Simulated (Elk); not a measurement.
# NbRu3 (Pm-3m) in Elk: further runs

One crystal, NbRu3, is run at these levels: PBEsol, LDA; tasks: band structure.

Program: Elk 11.2.3 (patched build). These are calculated values, not measurements. Logs are shortened: lines on timing, memory, paths and dates and some standing lists are left out, and cuts for length are marked.

### Step 1. Starting point

Symmetry: Pm-3m, No. 221, cubic system. The conventional cell has a = 3.885 Å, b = 3.885 Å, c = 3.885 Å, α = 90.00°, β = 90.00°, γ = 90.00°. Ru (site symmetry 4/mmm) is surrounded by 8 Ru at 2.75 Å and 4 Nb at 2.75 Å. Around Nb (site symmetry m-3m) lie 12 Ru at 2.75 Å.

The cell comes from a database or a generator and needn't be the stable form of this composition.

### Step 2. Band structure, PBEsol

elk.in reads:

```
tasks
  0
  21

xctype
  22

rgkmax
  8.0

gmaxvr
  14.0

lmaxapw
  9

lmaxo
  8

nrmtscf
  1.5

nempty
  8

epspot
  1e-06

epsengy
  1e-05

maxscl
  120

stype
  3

swidth
  0.001837466

tforce
  .true.

plot1d
  6 80
  0.0 0.0 0.0
  0.0 0.5 0.0
  0.5 0.5 0.0
  0.0 0.0 0.0
  0.5 0.5 0.5
  0.0 0.5 0.0

sppath
  './'

avec
  7.34179573487 0.00000000000 0.00000000000
  0.00000000000 7.34179573487 0.00000000000
  0.00000000000 0.00000000000 7.34179573487

atoms
  2
  'Ru.in'
  3
  0.5000000000 0.0000000000 0.5000000000   0.000 0.000 0.000
  0.5000000000 0.5000000000 0.0000000000   0.000 0.000 0.000
  0.0000000000 0.5000000000 0.5000000000   0.000 0.000 0.000
  'Nb.in'
  1
  0.0000000000 0.0000000000 0.0000000000   0.000 0.000 0.000

ngridk
  7 7 7
```

Ru.in reads:

```
 'Ru'                                       : spsymb
 'ruthenium'                                : spname
  -44.0000                                  : spzn
   184239.3393                              : spmass
  0.301511E-06    2.4300    45.0592    600    : rminsp, rmt, rmaxsp, nrmt
  15                                        : nstsp
   1   0   1   2.00000  T                   : nsp, lsp, ksp, occsp, spcore
   2   0   1   2.00000  T
   2   1   1   2.00000  T
   2   1   2   4.00000  T
   3   0   1   2.00000  T
   3   1   1   2.00000  T
   3   1   2   4.00000  T
   3   2   2   4.00000  T
   3   2   3   6.00000  T
   4   0   1   2.00000  F
   4   1   1   2.00000  F
   4   1   2   4.00000  F
   4   2   2   4.00000  F
   4   2   3   3.00000  F
   5   0   1   1.00000  F
   1                                        : apword
    0.1500   0  F                           : apwe0, apwdm, apwve
   0                                        : nlx
   6                                        : nlorb
   0   2                                    : lorbl, lorbord
    0.1500   0  F                           : lorbe0, lorbdm, lorbve
    0.1500   1  F
   1   2                                    : lorbl, lorbord
    0.1500   0  F                           : lorbe0, lorbdm, lorbve
    0.1500   1  F
   2   2                                    : lorbl, lorbord
    0.1500   0  F                           : lorbe0, lorbdm, lorbve
    0.1500   1  F
   0   2                                    : lorbl, lorbord
    0.1500   0  F                           : lorbe0, lorbdm, lorbve
   -2.8048   0  T
   1   2                                    : lorbl, lorbord
    0.1500   0  F                           : lorbe0, lorbdm, lorbve
   -1.6670   0  T
   2   2                                    : lorbl, lorbord
    0.1500   0  F                           : lorbe0, lorbdm, lorbve
   -0.1922   0  T
```

Nb.in reads:

```
 'Nb'                                       : spsymb
 'niobium'                                  : spname
  -41.0000                                  : spzn
   169357.9704                              : spmass
  0.312348E-06    2.4300    48.5558    600    : rminsp, rmt, rmaxsp, nrmt
  15                                        : nstsp
   1   0   1   2.00000  T                   : nsp, lsp, ksp, occsp, spcore
   2   0   1   2.00000  T
   2   1   1   2.00000  T
   2   1   2   4.00000  T
   3   0   1   2.00000  T
   3   1   1   2.00000  T
   3   1   2   4.00000  T
   3   2   2   4.00000  T
   3   2   3   6.00000  T
   4   0   1   2.00000  F
   4   1   1   2.00000  F
   4   1   2   4.00000  F
   4   2   2   3.00000  F
   4   2   3   1.00000  F
   5   0   1   1.00000  F
   1                                        : apword
    0.1500   0  F                           : apwe0, apwdm, apwve
   0                                        : nlx
   6                                        : nlorb
   0   2                                    : lorbl, lorbord
    0.1500   0  F                           : lorbe0, lorbdm, lorbve
    0.1500   1  F
   1   2                                    : lorbl, lorbord
    0.1500   0  F                           : lorbe0, lorbdm, lorbve
    0.1500   1  F
   2   2                                    : lorbl, lorbord
    0.1500   0  F                           : lorbe0, lorbdm, lorbve
    0.1500   1  F
   0   2                                    : lorbl, lorbord
    0.1500   0  F                           : lorbe0, lorbdm, lorbve
   -2.1446   0  T
   1   2                                    : lorbl, lorbord
    0.1500   0  F                           : lorbe0, lorbdm, lorbve
   -1.2440   0  T
   2   2                                    : lorbl, lorbord
    0.1500   0  F                           : lorbe0, lorbdm, lorbve
   -0.1141   0  T
```

Potentials or basis: APW+lo.

On the command line:

```bash
$ OMP_NUM_THREADS=4 elk
```

INFO.OUT:

```text
┌─────────────────────────┐
│ Elk code version 11.2.3 │
└─────────────────────────┘

All units are atomic (Hartree, Bohr, etc.)

┌─────────────────────────────────────────────────┐
│ Ground-state run starting from atomic densities │
└─────────────────────────────────────────────────┘

Lattice vectors :
   7.341795735       0.000000000       0.000000000
   0.000000000       7.341795735       0.000000000
   0.000000000       0.000000000       7.341795735

Reciprocal lattice vectors :
  0.8558104221       0.000000000       0.000000000
   0.000000000      0.8558104221       0.000000000
   0.000000000       0.000000000      0.8558104221

Unit cell volume      :    395.7372139
Brillouin zone volume :   0.6268053767

Muffin-tin inner radius fraction :   0.1000000000E-01

Nuclei treated as point charges

Species : 1 (Ru)
 parameters loaded from : Ru.in
 name : ruthenium
 nuclear charge    :   -44.00000000
 electronic charge :    44.00000000
 atomic mass :    184239.3393
 muffin-tin radius :    2.430000000
 number of radial points in muffin-tin :    897
 inner part over the whole radius :   0.9823532063E-02
 number on inner part of muffin-tin    :    643
 approximate nuclear radius :   0.8462081736E-04
 number of mesh points to nuclear radius :    333
 atomic positions (lattice), magnetic fields (Cartesian) :
  1 :   0.50000000  0.00000000  0.50000000    0.00000000  0.00000000  0.00000000
  2 :   0.50000000  0.50000000  0.00000000    0.00000000  0.00000000  0.00000000
  3 :   0.00000000  0.50000000  0.50000000    0.00000000  0.00000000  0.00000000

Species : 2 (Nb)
 parameters loaded from : Nb.in
 name : niobium
 nuclear charge    :   -41.00000000
 electronic charge :    41.00000000
 atomic mass :    169357.9704
 muffin-tin radius :    2.430000000
 number of radial points in muffin-tin :    897
 inner part over the whole radius :   0.9922361070E-02
 number on inner part of muffin-tin    :    643
 approximate nuclear radius :   0.8268951942E-04
 number of mesh points to nuclear radius :    331
 atomic positions (lattice), magnetic fields (Cartesian) :
  1 :   0.00000000  0.00000000  0.00000000    0.00000000  0.00000000  0.00000000

Total number of atoms per unit cell :    4
Total muffin-tin volume :    240.4182444
 ratio of muffin-tin to unit cell volume :   0.6075199297

Spin treatment :
 spin-unpolarised

Number of Bravais lattice symmetries :   48
[... 118 lines left out ...]
 Madelung                    :     -21080.369203284
 xc potential                :     -662.20480899330
 exchange                    :     -500.11542474806
 correlation                 :     -10.348212410330
 electron entropic           :    -0.10770403864316E-02
 total energy                :     -17408.767357018
[... 10 lines left out ...]
 core                        :    112.0000000
 valence                     :    61.00000000
 interstitial                :    7.327137576
 muffin-tins (core leakage)
  species : 1 (Ru)
   atom 1                    :    42.32841306     ( -0.9615363439E-06)
   atom 2                    :    42.32841306     ( -0.9615363439E-06)
   atom 3                    :    42.32841306     ( -0.9615363439E-06)
  species : 2 (Nb)
   atom 1                    :    38.68762324     (  0.2562478823E-05)
 total in muffin-tins        :    165.6728624
 total calculated charge     :    172.9998776
 total charge                :    173.0000000
 error                       :   0.1224473160E-03

RMS change in Kohn-Sham potential (target) :   0.1198344843     (  0.1000000000E-05)
Absolute change in total energy (target)   :   0.1701069241     (  0.1000000000E-04)

[... 15 loops left out; their totals and residuals stand in TOTENERGY.OUT and RMSDVS.OUT ...]

┌──────────────────┐
│ Loop number : 18 │
└──────────────────┘

Energies :
 Fermi                       :     0.45855912874311
 sum of occupied eigenvalues :     -10349.550827557
 electron kinetic            :      18088.057111672
 core electron kinetic       :      17613.256958316
 Coulomb                     :     -34983.615096122
 Coulomb potential           :     -27765.467351555
 nuclear-nuclear             :     -2337.3235397647
 electron-nuclear            :     -37598.561310696
 Madelung                    :     -21100.881420344
 xc potential                :     -672.14058767328
 exchange                    :     -501.21177901871
 correlation                 :     -10.347982027179
 electron entropic           :    -0.11681124450456E-02
 total energy                :     -17407.118913608
[... 10 lines left out ...]
 core                        :    112.0000000
 valence                     :    61.00000000
 interstitial                :    6.584817737
 muffin-tins (core leakage)
  species : 1 (Ru)
   atom 1                    :    42.53128484     ( -0.9725614269E-06)
   atom 2                    :    42.53128484     ( -0.9725614269E-06)
   atom 3                    :    42.53128484     ( -0.9725614269E-06)
  species : 2 (Nb)
   atom 1                    :    38.82132774     (  0.2282526985E-05)
 total in muffin-tins        :    166.4151823
 total calculated charge     :    172.9998628
 total charge                :    173.0000000
 error                       :   0.1371959161E-03

RMS change in Kohn-Sham potential (target) :   0.6412505087E-08 (  0.1000000000E-05)
Absolute change in total energy (target)   :   0.5466528819E-05 (  0.1000000000E-04)

Convergence targets achieved

┌──────────────────┐
│ Loop number : 19 │
└──────────────────┘

Energies :
 Fermi                       :     0.45855913134911
 sum of occupied eigenvalues :     -10349.550827273
 electron kinetic            :      18088.057112401
 core electron kinetic       :      17613.256958343
 Coulomb                     :     -34983.615096334
 Coulomb potential           :     -27765.467351404
 nuclear-nuclear             :     -2337.3235397647
 electron-nuclear            :     -37598.561311328
 Madelung                    :     -21100.881420633
 xc potential                :     -672.14058826999
 exchange                    :     -501.21177903231
 correlation                 :     -10.347982027111
 electron entropic           :    -0.11681124207499E-02
 total energy                :     -17407.118913106
[... 10 lines left out ...]
 core                        :    112.0000000
 valence                     :    61.00000000
 interstitial                :    6.584817732
 muffin-tins (core leakage)
  species : 1 (Ru)
   atom 1                    :    42.53128486     ( -0.9725609047E-06)
   atom 2                    :    42.53128486     ( -0.9725609047E-06)
   atom 3                    :    42.53128486     ( -0.9725609047E-06)
  species : 2 (Nb)
   atom 1                    :    38.82132770     (  0.2282527749E-05)
 total in muffin-tins        :    166.4151823
 total calculated charge     :    172.9998628
 total charge                :    173.0000000
 error                       :   0.1371959097E-03

┌──────────────────────────────┐
│ Self-consistent loop stopped │
└──────────────────────────────┘

Wrote STATE.OUT

Warning : forces can be off the total's slope at a low rgkmax or by a GGA

Forces :
 species :    1 (Ru)
  atom :    1
   Hellmann-Feynman          :     0.00000000    0.00000000    0.00000000
   IBS                       :    -0.00000000    0.00000000    0.00000000
   total force               :    -0.00000000    0.00000000    0.00000000
   total magnitude           :     0.00000000
  atom :    2
   Hellmann-Feynman          :    -0.00000000   -0.00000000    0.00000000
   IBS                       :     0.00000000    0.00000000    0.00000000
   total force               :     0.00000000   -0.00000000    0.00000000
   total magnitude           :     0.00000000
  atom :    3
   Hellmann-Feynman          :    -0.00000000    0.00000000    0.00000000
   IBS                       :     0.00000000    0.00000000    0.00000000
   total force               :     0.00000000    0.00000000    0.00000000
   total magnitude           :     0.00000000
 species :    2 (Nb)
  atom :    1
   Hellmann-Feynman          :     0.00000000    0.00000000    0.00000000
   IBS                       :    -0.00000000   -0.00000000    0.00000000
   total force               :    -0.00000000    0.00000000    0.00000000
   total magnitude           :     0.00000000
```

Run time: 23 s. Hardware: 4 threads of Arm Neoverse V1, shared host; peak memory 0.25 GiB.

Results:

- Free energy: -473671.8362 eV
- Band gap along the path: none (metal or under the smearing width)
- Density of states at the Fermi level: 3.91 states/eV per cell

Levels at the corners of the path, in eV from the Fermi level:
```
point  band 28  band 29  band 30  band 31  band 32  band 33
    Γ     0.43     1.74     2.24     2.24     2.24     3.58
    X    -0.82    -0.44    -0.44    -0.35     0.83     1.07
    M    -1.81    -0.99    -0.96    -0.96    -0.12    -0.04
    Γ     0.43     1.74     2.24     2.24     2.24     3.58
    R    -1.48     0.90     1.54     1.54     1.54     1.77
    X    -0.82    -0.44    -0.44    -0.35     0.83     1.07
```

### Step 3. Band structure, LDA

elk.in, as its differences from that of step 2:

```diff
@@ -5,3 +5,3 @@
 xctype
-  22
+  3
```

Ru.in is that of step 2.

Nb.in is that of step 2.

Potentials or basis: APW+lo.

On the command line:

```bash
$ OMP_NUM_THREADS=4 elk
```

Run time: 21 s. Hardware: 4 threads of Arm Neoverse V1, shared host; peak memory 0.25 GiB.

The run converged. Its results:

- Free energy: -473444.6593 eV
- Band gap along the path: none (metal or under the smearing width)
- Density of states at the Fermi level: 4.02 states/eV per cell

Levels at the corners of the path, in eV from the Fermi level:
```csv
point,band 27,band 28,band 29,band 30,band 31,band 32,band 33,band 34
Γ,0.42,0.42,1.73,2.23,2.23,2.23,3.57,3.57
X,-1.11,-0.82,-0.44,-0.44,-0.36,0.83,1.06,1.06
M,-2.59,-1.79,-1.00,-0.97,-0.97,-0.12,-0.05,1.54
Γ,0.42,0.42,1.73,2.23,2.23,2.23,3.57,3.57
R,-1.49,-1.49,0.95,1.58,1.58,1.58,1.76,1.76
X,-1.11,-0.82,-0.44,-0.44,-0.36,0.83,1.06,1.06
```
